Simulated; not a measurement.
**Relaxation of BPO₄**

Level of theory: DFT PBEsol, scalar-relativistic, plane waves, PAW. (420 eV cutoff, 8×8×8 k-mesh, Gaussian smearing of 0.02 eV, no spin polarisation)

What was changed: relaxed at 10 GPa.

Other phases may be more stable at this pressure.

Command:

```bash
dft run input.yaml --threads 1 --pin off --max-ram 2560MiB --backend cpu --events-out ev --progress --plain --runs-dir out
```

Input:

```yaml
crystal:
  lattice:
    - [-2.0581638397, 2.0581638397, 3.2432591522]
    - [2.0581638397, -2.0581638397, 3.2432591522]
    - [2.0581638397, 2.0581638397, -3.2432591522]
  atoms:
    - { symbol: B, position: [0.25, 0.75, 0.5] }
    - { symbol: P, position: [0.0, 0.0, 0.0] }
    - { symbol: O, position: [0.2855271316, 0.3875215317, 0.4188275723] }
    - { symbol: O, position: [0.6124784683, 0.0313060406, 0.8980055999] }
    - { symbol: O, position: [0.9686939594, 0.8666995593, 0.5811724277] }
    - { symbol: O, position: [0.1333004407, 0.7144728684, 0.1019944001] }
basis:
  ecutwfc: 420
kpoints:
  mp_grid: { grid: [8, 8, 8] }
hamiltonian:
  xc: pbesol
scf:
  occupations: { method: gaussian, width: 0.02 }
output:
  forces: true
  stress: true
  eigenvalues: true
relax:
  adjacent_minimum: "off"
  f_tol: 0.008
  max_steps: 50
  cell: { stress_tol: 0.08, p_target: 10.0 }
```

F is the free energy. Steps run on the plane waves of an earlier cell, but the last one, and at times one on the way, on a freshly chosen basis, so a repeated geometry can differ a little in energy. The relaxation lowers the enthalpy F + PV at the target pressure, so F itself can rise.

Steps:

| step | F − F(1) (eV) | largest force component (eV/Å) | V (Å³/atom) | P (GPa) |
| --- | --- | --- | --- | --- |
| 1 | 0.0000 | 1.165 | 9.159 | 24.01 |
| 2 | -0.1574 | 0.690 | 9.343 | 16.33 |
| 3 | -0.2273 | 0.198 | 9.409 | 9.80 |
| 4 | -0.2078 | 0.049 | 9.324 | 9.02 |
| 5 | -0.1710 | 0.016 | 9.205 | 9.70 |
| 6 | -0.1675 | 0.004 | 9.195 | 9.97 |
| 7 | -0.1704 | 0.004 | 9.195 | 10.08 |
| 8 | -0.1702 | 0.006 | 9.194 | 9.95 |
| 9 | -0.1692 | 0.002 | 9.191 | 9.99 |
| 10 | -0.1691 | 0.002 | 9.191 | 9.99 |

Relaxed structure:

```cif
data_structure
_symmetry_space_group_name_H-M 'P 1'
_symmetry_Int_Tables_number 1
_cell_length_a 4.3980
_cell_length_b 4.3980
_cell_length_c 4.3980
_cell_angle_alpha 124.825
_cell_angle_beta 124.825
_cell_angle_gamma 81.827
_cell_volume 55.15
loop_
_atom_site_label
_atom_site_type_symbol
_atom_site_fract_x
_atom_site_fract_y
_atom_site_fract_z
_atom_site_occupancy
B1 B 0.25000 0.75000 0.50000 1
P1 P 0.00000 0.00000 0.00000 1
O1 O 0.30106 0.38847 0.43501 1
O2 O 0.61153 0.04654 0.91259 1
O3 O 0.95346 0.86604 0.56499 1
O4 O 0.13396 0.69894 0.08741 1
```

Symmetry: I-4, No. 82, tetragonal system. The conventional cell has a = 4.073 Å, b = 4.073 Å, c = 6.647 Å, α = 90.00°, β = 90.00°, γ = 90.00°. B (site symmetry -4) is surrounded by 4 O at 1.45 Å. P (site symmetry -4) is surrounded by 4 O at 1.53 Å. O (site symmetry 1) is surrounded by 1 B at 1.45 Å and 1 P at 1.53 Å.

The run converged. The run took 48 s on 1 thread of Intel(R) Xeon(R) 6975P-C (Granite Rapids) (shared host), peak memory 0.47 GiB.